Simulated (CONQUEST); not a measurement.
**YSb under changes of volume**

One of the cells (29.647 Å³/atom); the others are scaled copies at fixed shape and fractional positions:

```xyz
4
Lattice="4.3770 0.0000 0.0000 0.0000 4.3770 0.0000 0.0000 0.0000 6.1900" Properties=species:S:1:pos:R:3 pbc="T T T"
Sb    0.0000    0.0000    0.0000
Sb    2.1885    2.1885    3.0950
Y     0.0000    0.0000    3.0950
Y     2.1885    2.1885    0.0000
```

- Program: CONQUEST 1.3
- Functional: PBEsol
- Potentials or basis: PseudoDojo NC PBEsol, DZP, grid of 48 × 48 × 60 points
- k mesh: 6 × 6 × 5
- Occupations: fermi-dirac, width 0.05 eV
- Spin: no spin polarisation

```tsv
volume (Å³/atom)	energy over the lowest point (meV/atom)	pressure (GPa)
27.868	3.50	1.8
28.461	0.00	0.3
29.054	1.64	-1.1
29.647	?	?
30.240	18.13	-3.4
30.833	32.56	-4.4
31.426	50.22	-5.2
```

Problem. What does the run at 29.647 Å³/atom give?

Solution. Energy over the lowest point 7.66 meV/atom; pressure -2.1 GPa.

Worked out: A Birch-Murnaghan fit of order 3 (a polynomial in V^(-2/3)) to the other rows has its minimum at 28.56 Å³/atom with B0 = V·E''(V) = 65 GPa and B' = 3.4. It gives 7.80 meV/atom at 29.647 Å³/atom, against the run's 7.66, and -dE/dV = -2.3 GPa, against -2.1.

Energies are extrapolated to zero smearing.

Caveats: the basis of atomic orbitals isn't converged, which shifts pressures, moduli and gaps; the run breaks the cell's symmetry a little (some runs).

Run times: 7 timed runs behind this (PBEsol equation of state) took 85 to 98 s of wall time each (median 91 s), on one thread of Intel Xeon Platinum 8488C (Sapphire Rapids). Launch command: `OMP_NUM_THREADS=1 Conquest`. The hosts were shared with other jobs, which can slow a run.
